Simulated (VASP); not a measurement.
Here is a VASP 6.6.1 calculation.

The input INCAR:

```
PREC     = Accurate       # precision mode
ENCUT    = 600            # plane-wave cutoff, eV
EDIFF    = 1E-6           # SCF threshold, eV
ISMEAR   = -1             # smearing method
SIGMA    = 0.05           # smearing width, eV
LREAL    = False          # projectors in reciprocal space
LASPH    = True           # aspherical terms in the spheres
NELM     = 100            # most SCF steps
ALGO     = Normal         # electronic algorithm
ISIF     = 3              # what is computed and relaxed
LWAVE    = False          # write WAVECAR
LCHARG   = False          # write CHGCAR
GGA      = PE             # functional
IVDW     = 3              # dispersion correction
IBRION   = 2              # ionic algorithm
NSW      = 60             # ionic steps
EDIFFG   = -0.005         # ionic threshold
```

The input MgBr2.cif:

```cif
data_MgBr2
_cell_length_a 3.75850720
_cell_length_b 3.75850720
_cell_length_c 6.17539503
_cell_angle_alpha 90.00000000
_cell_angle_beta 90.00000000
_cell_angle_gamma 120.00000000
_space_group_name_H-M_alt 'P-3m1'
_space_group_name_Hall '-P 3 2"'
_space_group_IT_number 164
loop_
_space_group_symop_operation_xyz
'x,y,z'
'-x,-y,-z'
'-y,x-y,z'
'y,-x+y,-z'
'-x+y,-x,z'
'x-y,x,-z'
'y,x,-z'
'-y,-x,z'
'x-y,-y,-z'
'-x+y,y,z'
'-x,-x+y,-z'
'x,x-y,z'
loop_
_atom_site_label
_atom_site_type_symbol
_atom_site_symmetry_multiplicity
_atom_site_Wyckoff_symbol
_atom_site_fract_x
_atom_site_fract_y
_atom_site_fract_z
_atom_site_occupancy
Br1 Br 2 d 0.6666666667 0.3333333333 0.7500000000 1
Mg1 Mg 1 a 0.0000000000 0.0000000000 0.0000000000 1
```

The input KPOINTS:

```
Automatic mesh
0
Gamma
  8 8 5
```

Contents of POSCAR:

```
Br Mg
 1.0000000000000000
     3.7585071999999999    0.0000000000000000    0.0000000000000000
    -1.8792535999999991    3.2549627155067200    0.0000000000000000
     0.0000000000000000    0.0000000000000000    6.1753950299999998
 Br  Mg 
   2   1
Cartesian
  1.8792536001879254  1.0849875717270745  4.6315462724999996
 -0.0000000001879247  2.1699751437796455  1.5438487574999999
  0.0000000000000000  0.0000000000000000  0.0000000000000000
```

Potentials or basis: VASP PAW PBE potentials, release 64 (Br, Mg_pv).

Run with:

```sh
$ ase convert -i cif -o vasp MgBr2.cif POSCAR
$ cat potpaw_PBE.64/Br/POTCAR potpaw_PBE.64/Mg_pv/POTCAR > POTCAR
$ mpirun -np 1 vasp_std > vasp.out
```

Predict the dispersion energy per atom.

-0.095 eV.

Estimate the band gap on the k mesh.

4.46 eV, direct.

Final structure:
```cif
data_structure
_symmetry_space_group_name_H-M 'P 1'
_symmetry_Int_Tables_number 1
_cell_length_a 3.8546
_cell_length_b 3.8546
_cell_length_c 6.6079
_cell_angle_alpha 90.000
_cell_angle_beta 90.000
_cell_angle_gamma 120.000
_cell_volume 85.03
loop_
_atom_site_label
_atom_site_type_symbol
_atom_site_fract_x
_atom_site_fract_y
_atom_site_fract_z
_atom_site_occupancy
Br1 Br 0.66667 0.33333 0.77170 1
Br2 Br 0.33333 0.66667 0.22830 1
Mg1 Mg 0.00000 0.00000 0.00000 1
```

Caveat: an odd mesh through Γ misses points on the zone boundary, where band edges often lie.

Timing: the VASP run behind this (3 atoms in its input) took 5.8 min of wall time on one MPI rank of Intel Xeon Platinum 8488C (Sapphire Rapids). The host was shared with other jobs, which can slow a run.
